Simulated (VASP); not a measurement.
Crystal: BRh.

```
Rh B
1.0
     3.37707    0.00000    0.00000
    -1.68854    2.92463    0.00000
     0.00000    0.00000    4.09568
Rh B
2 2
Cartesian
  0.0000 1.9498 1.0239
  1.6885 0.9749 3.0718
  0.0000 0.0000 2.0478
  0.0000 0.0000 0.0000
```

The cell comes from a database or a generator and needn't be the stable form of this composition.

- Program: VASP 6.6.1
- Task: single point
- Functional: PBE
- Potentials or basis: VASP PAW PBE potentials, release 64 (Rh_pv, B)
- Cutoff: 520 eV
- k mesh: 9 × 9 × 7
- Occupations: fermi-dirac, width 0.05 eV
- Spin: no spin polarisation

On this cell: pressure 3.4 GPa; largest force under 0.003 eV/Å; band gap on the k mesh none (metal or under the smearing width).

The same run follows on a disturbed copy (atoms moved at random, drawn with an rms of 0.05 Å):

```
Rh B
1.0
     3.37707    0.00000    0.00000
    -1.68854    2.92463    0.00000
     0.00000    0.00000    4.09568
Rh B
2 2
Cartesian
  -0.0173 2.0058 1.0693
  1.6934 0.9736 3.0788
  -0.0180 0.0177 2.0143
  -0.0143 0.0229 -0.0075
```

Problem. What changes?

Solution. The energy (extrapolated to zero smearing) moves by +9.4 meV/atom; pressure 4.0 GPa; largest force 0.934 eV/Å; band gap on the k mesh none (metal or under the smearing width).

Forces on the atoms (eV/Å):
```
Rh   0.082 -0.574 -0.733
Rh  -0.263  0.429  0.455
B    0.099  0.124  0.321
B    0.082  0.021 -0.043
```

Stress tensor (GPa, compression positive):
```
 3.30  0.21 -0.03
 0.21  4.18  0.38
-0.03  0.38  4.38
```

Cost: of two timed runs behind this (PBE single point; inputs of 4 atoms), the shorter needed 30 s of wall time and the longer 3.6 min, on one MPI rank of Intel Xeon Platinum 8488C (Sapphire Rapids). Launch command: `mpirun -np 1 vasp_std > vasp.out`. The hosts were shared with other jobs.
